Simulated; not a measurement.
Write the native input for the program that does the following.

* Task: band structure
* Functional: r2SCAN
* Potentials or basis: built-in PAW
* Cutoff: 500 eV (not typed: the program's choice for these potentials)
* k mesh: 8 × 8 × 8
* Occupations: fermi-dirac, width 0.05 eV
* Spin: no spin polarisation
* Path: [["G", "X", "Y", "S", "G", "Z", "S1", "N", "P", "Y1", "Z"], ["X", "P"]]
* Points for each segment of the path: 14

The system is CuCl2.

```
Cu Cl
1.0
    -2.25486    2.25486    6.85990
     2.25486   -2.25486    6.85990
     2.25486    2.25486   -6.85990
Cu Cl
1 2
Direct
  0.00000 0.00000 0.00000
  0.00000 0.50000 0.50000
  0.50000 0.00000 0.50000
```

Measurements of this composition are mostly on another form, of space group No. 12.

One way to write it, as run:

input.yaml

```yaml
crystal:
  lattice:
    - [-2.254859, 2.254859, 6.859903]
    - [2.254859, -2.254859, 6.859903]
    - [2.254859, 2.254859, -6.859903]
  atoms:
    - { symbol: Cu, position: [0.0, 0.0, 0.0] }
    - { symbol: Cl, position: [0.0, 0.5, 0.5] }
    - { symbol: Cl, position: [0.5, 0.0, 0.5] }
hamiltonian:
  xc: r2scan
  pseudopotentials: { kind: paw }
kpoints:
  mp_grid: { grid: [8, 8, 8] }
  band_path:
    path:
      - [[0.0, 0.0, 0.0], [-0.5, 0.5, 0.0], [-0.5, 0.5, -0.0540222707], [-0.2770111353, 0.2770111353, -0.2770111353], [0.0, 0.0, 0.0], [0.5, 0.5, -0.5], [0.2770111353, 0.7229888647, -0.7229888647], [0.0, 0.5, -0.5], [-0.25, 0.75, -0.25], [0.0540222707, 0.9459777293, -0.5], [0.5, 0.5, -0.5]]
      - [[-0.5, 0.5, 0.0], [-0.25, 0.75, -0.25]]
    npoints: 14
scf:
  occupations: { method: fermi_dirac, width: 0.05 }
  n_extra_bands: 7
output:
  forces: true
  stress: true
  eigenvalues: true
  fatbands: false
  write_density: true
  write_potential: true
  elf: true
  volumetric_format: npy
```

Potentials or basis: built-in PAW.

The run is started by

```console
$ dft run input.yaml --threads 2 --pin off --max-ram 5632MiB --backend cpu --events-out ev --progress --plain --runs-dir out
```

Results of the run:

```
Pressure               : -0.3 GPa
Band gap on the k mesh : none (metal or under the smearing width)
```

Caveat: an odd number of electrons without spin polarisation forces a metal; a magnetic or distorted state may lie lower; the run has no spin polarisation; semilocal functionals often make such compounds metallic where correlation or magnetic order opens a gap, which also shifts bond lengths; the PAW data sets come from PBE, with cores solved anew for the run's functional, which leaves a small shift of forces and pressure.

Run time: 13 s on 2 threads of Intel(R) Xeon(R) 6975P-C (Granite Rapids), on a shared host, peak memory 1.6 GiB.
